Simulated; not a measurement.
# InBi: the effect of functional

InBi:

```xyz
4
Lattice="4.9589 0.0000 0.0000 0.0000 4.9589 0.0000 0.0000 0.0000 4.8396" Properties=species:S:1:pos:R:3 pbc="T T T"
Bi    2.4794    0.0000    2.9434
Bi    0.0000    2.4794    1.8962
In    2.4794    2.4794    0.0000
In    0.0000    0.0000    0.0000
```

Alike in all runs:

```yaml
Program: an electronic-structure code
Task: band structure
Potentials_or_basis: all-electron LAPW, scalar-relativistic
Cutoff: 186 eV (chosen from the basis error)
Basis_error_allowed: 0.002 eV/atom
k_mesh: 6 × 6 × 6
Occupations: fermi-dirac, width 0.05 eV
Spin: no spin polarisation
```

```csv
functional,pressure (GPa),largest force (eV/Å)
PBEsol,-0.8,0.02
LDA,-2.3,0.11
r2SCAN,?,?
```

Problem. What does the run with functional r2SCAN give?

Solution. Pressure 0.9 GPa; largest force 0.25 eV/Å.

Wall times with 4 atoms in the input: LDA band structure, 41 s; PBEsol band structure, 42 s; r2SCAN band structure, 48 s. They ran on 2 threads of Arm Neoverse V1. This isn't a like-for-like benchmark. The hosts were shared with other jobs. The program was a development build.
